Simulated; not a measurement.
What is wrong with this input? (TiRh)

The input below was meant for crystalline TiRh, with PBE, plane waves and PAW.

```yaml
crystal:
  lattice:
    - [3.115202, 0.0, 0.0]
    - [0.0, 3.115202, 0.0]
    - [0.0, 0.0, 3.115202]
  atoms:
    - { symbol: Ti, position: [0.5, 0.5, 0.5] }
    - { symbol: Rh, position: [0.0, 0.0, 0.0] }
basis:
  ecutwfc: 420
kpoints:
  mp_grid: { grid: [14, 14, 14] }
hamiltonian:
  xc: pbe
scf:
  occupations: { method: gaussian, width: 0.1 }
  max_iter: 2
  convergence: { accept_max_iter: true }
  initial_density: { chi_scale: 0, normalization: atom }
output:
  forces: true
  stress: true
  eigenvalues: true
```

Output, shortened (HF is the Harris–Foulkes energy, dr2 the density residual in eV):

```text
Warning: output.stress: scf.convergence.accept_max_iter lets an SCF close with its threshold on dr2 unmet. What such a close leaves in the stress no threshold then bounds, and a free energy that looks settled does not show it. To mend it, remove scf.convergence.accept_max_iter
Pseudopotential: Ti, paw, valence charge 12, recommended cutoff 420 eV (normal)
Pseudopotential: Rh, paw, valence charge 17, recommended cutoff 420 eV (normal)
Crystal: 2 atoms, lattice volume = 30.231 Å³
Basis set: ecut = 420 eV, 619 PW (Γ), exchange–correlation on 48×48×48 points (8 copies of the dense FFT grid, shifted against one another)
Bands: 19, of which v1, the nominal top of the filled ones, is band 15 counted from 1 (14 counted from 0)
Symmetry: 48 space group operations
Space group: Pm-3m (ITA 221), of the structure as read, at distance tolerance 3.1e-5 Å
k-points: 120 of 2744
Initial density: superposition of atomic densities
SCF iter   1: HF=-8904.970021 eV  Δρ=1.24e-1  dr2=5.44e0
SCF iter   2: F=-8902.820936 eV  HF=-8904.218904 eV  Δρ=6.37e-2  dr2=1.65e0
stopped at the declared iteration budget: scf.max_iter = 2 spent with dr2 = 1.6e0 eV against the standard gate 1.0e-7 eV (scf.convergence.accept_max_iter; the run is reported unconverged — every observable carries the unconverged density's error)
SCF 1 stopped at its iteration budget after 2 iterations (unconverged): F = -8902.820936 eV  dr2 = 1.65e0
SCF stopped at the declared iteration budget after 2 iterations (unconverged)
Free energy (F): -8902.820936 eV
E sigma→0 (E₀):  -8902.811795 eV
Entropy (-TS):   -0.018282 eV (-9.141 meV/atom)
Fermi energy:    18.786813 eV
--- Forces (eV/Å), atoms counted from 1 ---
  atom   1  Ti    -0.00000000    -0.00000000     0.00000000
  atom   2  Rh    -0.00000000     0.00000000    -0.00000000
--- Stress (GPa, compression-positive) ---
       -1.341588       0.000000       0.000000
       -0.000000      -1.341588       0.000000
        0.000000       0.000000      -1.341588
  P = ⅓ Tr σ = -1.3416 GPa (-13.416 kbar)
```

Problem. What is the cause?
A. Cartesian positions typed as fractional ones
B. An unconverged density accepted at the iteration limit
C. Fixed occupations on a metal
D. Lattice vectors converted from bohr twice
E. A functional's name that the program doesn't know

Solution. B. The numbers come from a density that isn't self-consistent. The cure is a higher limit and no acceptance.

Fix (which also takes the starting density of the reference run):

```diff
 scf:
-  max_iter: 2
-  convergence: { accept_max_iter: true }
-  initial_density: { chi_scale: 0, normalization: atom }
```

With the mended input the run converges and gives a pressure of -1.00 GPa, no gap.

Timing: of two timed runs behind this (inputs of 2 atoms; 1 unconverged or failed), the shorter lasted 2.3 s of wall time and the longer 3 s, on 2 threads (processor not recorded). The program was a development build.
